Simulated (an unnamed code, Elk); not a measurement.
# Bonding profile in AlPt

```xyz
2
Lattice="3.0915 0.0000 0.0000 0.0000 3.0915 0.0000 0.0000 0.0000 3.0915" Properties=species:S:1:pos:R:3 pbc="T T T"
Al    0.0000    0.0000    0.0000
Pt    1.5458    1.5458    1.5458
```

Atoms are numbered in the order listed.

Structure from Materials Project entry mp-10903 (possibly hypothetical), not relaxed further.

Spin polarisation is left out, and whether a magnetic state lies lower isn't shown here.

No spin–orbit coupling, which matters for the heavy atoms here.

All numbers below come from DFT, PBE, all-electron APW+lo, Dirac cores, scalar-relativistic bands (Elk 11.2.3 with local patches).

Numerical set-up: a Γ-centred 11×11×11 k mesh, Fermi–Dirac smearing of 0.0272 eV, R·Kmax = 8 on the mean sphere radius, lmax = 10, no spin polarisation; Elk's stock basis has no local orbital for empty d or f shells, so empty levels can lie too high; the unnamed code's LAPW agrees with Elk's plain run of this crystal in finding no gap (where the two part, Elk's levels and gaps are left out).

The line runs from the nucleus of Al1 to its nearest neighbour, Pt2 or a periodic image of it, 2.677 Å away.

Sphere radii: Al 2.05, Pt 2.61 bohr.

The ELF can kink where the line crosses a sphere's surface.

Rows next to the minimum are withheld:

```json
{"x (Å)": "0.091", "density (e/Å³)": "172", "ELF": "0.31"}
{"x (Å)": "0.227", "density (e/Å³)": "37", "ELF": "0.81"}
{"x (Å)": "0.363", "density (e/Å³)": "10.2", "ELF": "0.85"}
{"x (Å)": "0.499", "density (e/Å³)": "2.46", "ELF": "0.58"}
{"x (Å)": "1.316", "density (e/Å³)": "0.328", "ELF": "0.42"}
{"x (Å)": "1.452", "density (e/Å³)": "0.419", "ELF": "0.36"}
{"x (Å)": "1.588", "density (e/Å³)": "0.607", "ELF": "0.34"}
{"x (Å)": "1.724", "density (e/Å³)": "1.01", "ELF": "0.37"}
{"x (Å)": "1.861", "density (e/Å³)": "1.96", "ELF": "0.47"}
{"x (Å)": "1.997", "density (e/Å³)": "4.2", "ELF": "0.59"}
{"x (Å)": "2.133", "density (e/Å³)": "9.33", "ELF": "0.59"}
{"x (Å)": "2.269", "density (e/Å³)": "22.8", "ELF": "0.33"}
{"x (Å)": "2.405", "density (e/Å³)": "128", "ELF": "0.63"}
{"x (Å)": "2.541", "density (e/Å³)": "597", "ELF": "0.28"}
```

Problem. What are the place and value of the density minimum between the two nuclei?

Solution. 0.25 e/Å³, about 0.95 Å from Al1, where the ELF is 0.22.

Wall-clock with 2 atoms in the input: unnamed code, 12 s on one thread (processor not recorded); time covers all that its run computed. The unnamed code was a development build.
